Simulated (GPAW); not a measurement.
Runs of GPAW 26.7.0 on ZrSe2. Symmetry: P-3m1, No. 164, trigonal system. The conventional cell has a = 3.798 Å, b = 3.798 Å, c = 6.192 Å, α = 90.00°, β = 90.00°, γ = 120.00°. Zr (site symmetry -3m) has 6 Se at 2.68 Å as nearest neighbours. Se (site symmetry 3m) has 3 Zr at 2.68 Å as nearest neighbours. 

```csv
task,level,potentials or basis,spin,U,cell,band path,band points,optimizer,fmax,max steps,gap on the mesh (eV),pressure (GPa),relaxed volume (Å³/atom),largest force (eV/Å)
band structure,LDA+U,"the program's PAW data sets (release 1.2.1) made for this functional, pw",off,Zr d U = 3 eV,as given,"GMKGALHA,LM,KH",60,-,-,-,0.78,-0.9,-,0.12
relaxation of cell and atoms,PBE+D3(BJ),"GPAW PAW data sets (gpaw-data 1.2.1), pw",off,-,relaxed,-,-,LBFGS,0.05 eV/Å,40,0.11,0.3,24.20,0.04
band structure,PBE+U,"GPAW PAW data sets (gpaw-data 1.2.1), pw",off,Zr d U = 2 eV,as given,"GMKGALHA,LM,KH",60,-,-,-,0.73,3.4,-,0.41
relaxation of cell and atoms,PBEsol+D3(BJ),"PAW data sets generated in the run's folder for this functional, pw",off,-,relaxed,-,-,BFGS,0.02 eV/Å,100,(a),0.0,(c),-
band structure,PBEsol,"PAW data sets generated in the run's folder for this functional, pw","SOC, no magnetisation",-,as given,"GMKGALHA,LM,KH",100,-,-,-,(b),-1.3,-,0.05
```

Alike in all rows: k mesh 6 × 6 × 3; cutoff (eV) 600; smearing fermi-dirac 0.05 eV.

Problem. Estimate the missing entries.

Solution. (a) none; (b) 0.25; (c) 22.57.

Caveats: the real-space grid changes only in steps as the cell moves (some runs); this functional lacks dispersion, which binds the layers, so the pressure and a relaxed spacing across them are unreliable (some runs); an odd mesh through Γ misses points on the zone boundary, where band edges often lie (some runs); the volume moved by -12 % from the deposited cell, more than functionals usually miss (some runs); spin-orbit coupling was added after a scalar SCF, so levels and gaps hold it while energy, forces, pressure and moments don't (some runs); this program's spin-orbit splittings come out too wide for heavy elements (some runs); the mesh misses the band edges, which the band path finds closer together (some runs).

A k mesh can miss the band edges, and rows without SOC leave out spin-orbit coupling on Se, Zr.

Wall-clock times with 3 atoms in the input: PBE+U band structure, 50 s; LDA+U band structure, 70 s; PBEsol band structure, 98 s; PBE+D3(BJ) cell relaxation, 99 s; PBEsol+D3(BJ) cell relaxation, 2.7 min. They ran on one thread of AMD EPYC 7R43 (Zen 3) or Arm Neoverse V2. This isn't a like-for-like benchmark. The hosts were shared with other jobs.
